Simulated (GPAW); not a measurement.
Crystal: Zr2AlSi.

```
Zr Si Al
1.0
     3.84949    0.00000    0.00000
     0.00000    1.92723    5.09051
     0.00000   -1.92723    5.09051
Zr Si Al
2 1 1
Direct
  0.50000 0.85629 0.85629
  0.00000 0.14342 0.14342
  0.50000 0.57973 0.57973
  0.00000 0.42056 0.42056
```

The cell comes from a database or a generator and needn't be the stable form of this composition.

| Item | Value |
| --- | --- |
| Program | GPAW 26.7.0 |
| Task | relaxation of cell and atoms |
| Functional | PBEsol |
| Dispersion | D3(BJ) |
| Potentials or basis | PAW data sets generated in the run's folder for this functional |
| Cutoff | 600 eV |
| Basis | pw |
| k mesh | 5 × 5 × 5 |
| Occupations | fermi-dirac, width 0.05 eV |
| Spin | no spin polarisation |

At the start: pressure -7.6 GPa; volume 18.88 Å³/atom.

Problem. Where does the relaxation end?

Solution. Over 12 steps the energy falls by 31.9 meV/atom and the volume is 17.71 Å³/atom (-6.2 %); space group Amm2 (No. 38, to 0.05 Å).

Step by step:
```
step  energy change (eV)  largest force (eV/Å)  pressure (GPa)  volume (Å³)
   1              0.0000                0.1022           -7.57        75.53
   2             -0.0320                0.1048           -6.51        74.81
   3             -0.1145                0.0994            0.68        70.71
   4             -0.1160                0.0904            0.17        70.96
   5             -0.1186                0.0674           -0.35        71.20
   6             -0.1234                0.0590           -0.89        71.41
   7             -0.1264                0.0635           -0.77        71.28
   8             -0.1274                0.0530           -0.28        71.01
   9             -0.1275                0.0366            0.01        70.86
  10             -0.1276                0.0205            0.08        70.83
  11             -0.1277                0.0081            0.08        70.83
  12             -0.1277                0.0162            0.03        70.86
```

Final structure:
```
CELL_PARAMETERS angstrom
3.80902 0.00000 0.00000
0.00000 1.84933 5.02947
0.00000 -1.84933 5.02947
ATOMIC_POSITIONS crystal
Zr 0.50000 0.85271 0.85271
Zr 0.00000 0.14704 0.14704
Si 0.50000 0.57789 0.57789
Al 0.00000 0.42235 0.42235
```

Caveat: the real-space grid changes only in steps as the cell moves; pairwise dispersion overbinds metals, which lowers pressure and volume.

Timing: the PBEsol+D3(BJ) cell relaxation behind this (4 atoms in its input) took 10 min (wall time) on one thread of Arm Neoverse V1. The host was shared with other jobs, which can slow a run.
